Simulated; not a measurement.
Crystal: TaF3.

```
Ta F
1.0
     3.90120    0.00000    0.00000
     0.00000    3.90120    0.00000
     0.00000    0.00000    3.90120
Ta F
1 3
Direct
  0.00000 0.00000 0.00000
  0.00000 0.00000 0.50000
  0.00000 0.50000 0.00000
  0.50000 0.00000 0.00000
```

Base run:

- Program: an electronic-structure code
- Functional: PBE
- Potentials or basis: built-in PAW
- Cutoff: 420 eV (not typed: the program's choice for these potentials)
- k mesh: 7 × 7 × 7
- Occupations: fermi-dirac, width 0.05 eV
- Spin: no spin polarisation

Its results: band gap on the k mesh none (metal or under the smearing width); pressure 25.7 GPa.

Problem. The run is repeated on the same cell with these changes: potentials or basis from built-in PAW to SPMS NC; cutoff from 420 eV (not typed: the program's choice for these potentials) to 1007 eV (not typed: the program's choice for these potentials). What comes out?

Solution. Band gap on the k mesh none (metal or under the smearing width); pressure 24.8 GPa.

Time and hardware: of two timed runs behind this (PBE single point; inputs of 4 atoms), the shorter took 1 s of wall time and the longer 4.9 s, on 2 threads of Arm Neoverse V1. The hosts were shared with other jobs. The program was a development build.
